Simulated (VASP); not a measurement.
Crystal: VH2.

```
CELL_PARAMETERS angstrom
0.00000 2.13550 2.13550
2.13550 0.00000 2.13550
2.13550 2.13550 0.00000
ATOMIC_POSITIONS crystal
V 0.00000 0.00000 0.00000
H 0.25000 0.25000 0.25000
H 0.75000 0.75000 0.75000
```

| Quantity | Value |
| --- | --- |
| Program | VASP 6.6.1 |
| Task | relaxation of cell and atoms |
| Functional | PBE |
| Potentials or basis | VASP PAW PBE potentials, release 64 (V_sv, H) |
| Cutoff | 600 eV |
| k mesh | 16 × 16 × 16 |
| Occupations | gaussian, width 0.1 eV |
| Spin | no spin polarisation |

At the start: pressure -6.9 GPa; volume 6.49 Å³/atom.

**Question.** Where does the relaxation end?

**Answer.** Over 3 steps the energy falls by 5.8 meV/atom and the volume is 6.22 Å³/atom (-4.1 %); space group Fm-3m (No. 225, to 0.05 Å).

Step by step:
```tsv
step	energy change (eV)	largest force (eV/Å)	pressure (GPa)	volume (Å³)
1	0.0000	0.0000	-6.90	19.48
2	-0.0175	0.0000	-0.24	18.70
3	-0.0175	0.0000	-0.01	18.67
```

Final structure:
```xyz
3
Lattice="0.0000 2.1057 2.1057 2.1057 0.0000 2.1057 2.1057 2.1057 0.0000" Properties=species:S:1:pos:R:3 pbc="T T T"
V     0.0000    0.0000    0.0000
H     1.0529    1.0529    1.0529
H     3.1586    3.1586    3.1586
```

Cost: the PBE cell relaxation behind this (3 atoms in its input) needed 22 s on one MPI rank of Intel Xeon 6975P-C (Granite Rapids). The command was `mpirun -np 1 vasp_std > vasp.out`. The host was shared, so the time is rough.
